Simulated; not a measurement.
**CsGeI3: what changed settings do**

The reference input for the program (plane-wave DFT with PAW):

```yaml
crystal:
  lattice:
    - [4.1790992358, 2.4128040687, 3.5366]
    - [-4.1790992358, 2.4128040687, 3.5366]
    - [0.0, -4.8256081375, 3.5366]
  atoms:
    - { symbol: Cs, position: [0.01, 0.01, 0.01] }
    - { symbol: Ge, position: [0.53943, 0.53943, 0.53943] }
    - { symbol: I, position: [0.50693, 0.99874, 0.50693] }
    - { symbol: I, position: [0.50693, 0.50693, 0.99874] }
    - { symbol: I, position: [0.99874, 0.50693, 0.50693] }
basis:
  ecutwfc: 420
kpoints:
  mp_grid: { grid: [3, 3, 3] }
hamiltonian:
  xc: pbe
scf:
  occupations: { method: gaussian, width: 0.1 }
output:
  forces: true
  stress: true
  eigenvalues: true
```

Command:

```bash
dft run input.yaml --threads 1 --pin off --max-ram 1331MiB --backend cpu --events-out ev --progress --plain --runs-dir out
```

The run converges in 7 SCF iterations on 6 irreducible k-points: pressure 0.70 GPa, largest force 0.381 eV/Å, gap on the sampled k-points 2.99 eV.

The inputs are trials, many of them unsound on purpose. Their numbers show the effect of the settings and aren't properties of the material. Each trial's input is given as a difference from the reference's; energies are extrapolated to zero smearing where there is one, and pressure is positive in compression.

Problem. Trial 1 (volume scaled):

```diff
 crystal:
   lattice:
-    - [4.1790992358, 2.4128040687, 3.5366]
-    - [-4.1790992358, 2.4128040687, 3.5366]
-    - [0.0, -4.8256081375, 3.5366]
+    - [4.3910530126, 2.5351756388, 3.715967774]
+    - [-4.3910530126, 2.5351756388, 3.715967774]
+    - [0.0, -5.0703512777, 3.7159677739]
 basis:
+  ecutrho_ratio: 4
 hamiltonian:
+  dispersion: d4
```

What happens?

Solution. The run converges in 7 SCF iterations on 6 irreducible k-points: pressure -2.15 GPa, largest force 0.333 eV/Å, gap on the sampled k-points 2.73 eV.

Problem. Trial 2:

```diff
 hamiltonian:
-  xc: pbe
+  xc: optb88
 scf:
+  max_iter: 100
```

What does the program give?

Solution. The program refuses the input:

```text
Error: YAML parse error: error: line 17 column 7: hamiltonian.xc: unknown variant `optb88`, expected one of `lda`, `lda-pw`, `pw92`, `pbe`, `pbesol`, `rpbe`, `revpbe`, `blyp`, `pbe0`, `revpbe0`, `b3lyp`, `b3lyp5`, `hse06`, `wpbeh`, `hiss`, `lc_wpbe`, `cam_b3lyp`, `hf`, `r2scan` …
```

Next try, with these keys changed back:

```diff
 hamiltonian:
-  xc: optb88
+  xc: pbe
```

The run converges in 7 SCF iterations on 6 irreducible k-points: the reference's energy to 0.01 meV per atom, pressure 0.70 GPa, largest force 0.381 eV/Å, gap on the sampled k-points 2.99 eV.

Problem. Trial 3:

```diff
 hamiltonian:
+  dispersion: d3bj
 scf:
-  occupations: { method: gaussian, width: 0.1 }
+  occupations: { method: tetrahedron_uncorrected }
```

How does this run end?

Solution. The run converges in 7 SCF iterations on 6 irreducible k-points: pressure -0.27 GPa, largest force 0.386 eV/Å, gap on the sampled k-points 2.99 eV. It warns that the printed bands weren't solved further after the SCF.

Problem. Trial 4:

```diff
 basis:
-  ecutwfc: 420
+  ecutwfc: "20 Ha"
 kpoints:
-  mp_grid: { grid: [3, 3, 3] }
+  mp_grid: { kspacing: 0.5 }
```

How does this run end?

Solution. The run converges in 7 SCF iterations on 6 irreducible k-points: energy 0.79 meV per atom below the reference, pressure 0.70 GPa, largest force 0.381 eV/Å, gap on the sampled k-points 2.99 eV.

Problem. Trial 5:

```diff
 hamiltonian:
-  xc: pbe
+  xc: pw92
 scf:
-  occupations: { method: gaussian, width: 0.1 }
+  occupations: { method: fixed }
```

What does the program give?

Solution. The run converges in 7 SCF iterations on 6 irreducible k-points: pressure -1.70 GPa, largest force 0.260 eV/Å, gap on the sampled k-points 2.94 eV.

Problem. Trial 6:

```diff
 hamiltonian:
-  xc: pbe
+  xc: revpbe
```

How does this run end?

Solution. The run converges in 7 SCF iterations on 6 irreducible k-points: pressure 1.66 GPa, largest force 0.389 eV/Å, gap on the sampled k-points 3.01 eV. Forces of revPBE on these PAW sets can be off by 10 %.

Wall times with 5 atoms in the input, where recorded: LDA single point, 10 s; PBE single point (3 runs), 9.2 to 14 s each; PBE+D3(BJ) single point, 12 s; revPBE single point, 12 s; PBE+D4 single point, 12 s. They ran on one thread (processor not recorded). Each time covers all that its run computed. The program was a development build.
